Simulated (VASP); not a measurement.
Write the native input for VASP 6.6.1 that does the following.

| Item | Value |
| --- | --- |
| Task | single point |
| Functional | PBEsol |
| Potentials or basis | VASP PAW PBE potentials, release 64 (Ga_d, Se) |
| Cutoff | 520 eV |
| k mesh | 9 × 9 × 9 |
| Occupations | gaussian, width 0.02 eV |
| Spin | no spin polarisation |
| Dipole correction | no |
| Further INCAR settings | ALGO = Fast; EDIFF = 1e-06; NBANDS = 27 |

The structure of GaSe lies in POSCAR:

```
GaSe
1.0
    1.9204728920      1.1087855412      8.5975437891
   -1.9204728920      1.1087855412      8.5975437891
    0.0000000000     -2.2175710823      8.5975437891
Ga Se
2 2
Direct
    0.9657745503      0.9657745503      0.9657745503
    0.0518374216      0.0518374216      0.0518374216
    0.2363334368      0.2363334368      0.2363334368
    0.4120545912      0.4120545912      0.4120545912
```

Measurements of this composition are mostly on another form, of space group No. 187.

The cell isn't the ideal one: strained and moved within a subgroup.

The input as run:

INCAR

```
  PREC = Accurate
  ENCUT = 520
  EDIFF = 1E-6
  ISMEAR = 0
  SIGMA = 0.02
  LREAL = False
  LASPH = True
  NELM = 100
  ALGO = Fast
  ISIF = 2
  LWAVE = False
  LCHARG = False
  GGA = PS
  NBANDS = 27
```

KPOINTS

```
Automatic mesh
0
Gamma
  9 9 9
```

Potentials or basis: VASP PAW PBE potentials, release 64 (Ga_d, Se).

Run with:

```sh
$ cat potpaw_PBE.64/Ga_d/POTCAR potpaw_PBE.64/Se/POTCAR > POTCAR
$ mpirun -np 1 vasp_std > vasp.out
```

Results of the run:

```yaml
Pressure: 2.1 GPa
Largest_force: 5.284 eV/Å
Band_gap_on_the_k_mesh: none (metal or under the smearing width)
```

Caveat: the PAW data sets were made with another functional, which shifts forces and pressure a little.

Run time: 15 min on 1 thread of Intel(R) Xeon(R) 6975P-C (Granite Rapids), on a shared host, peak memory 0.76 GiB.
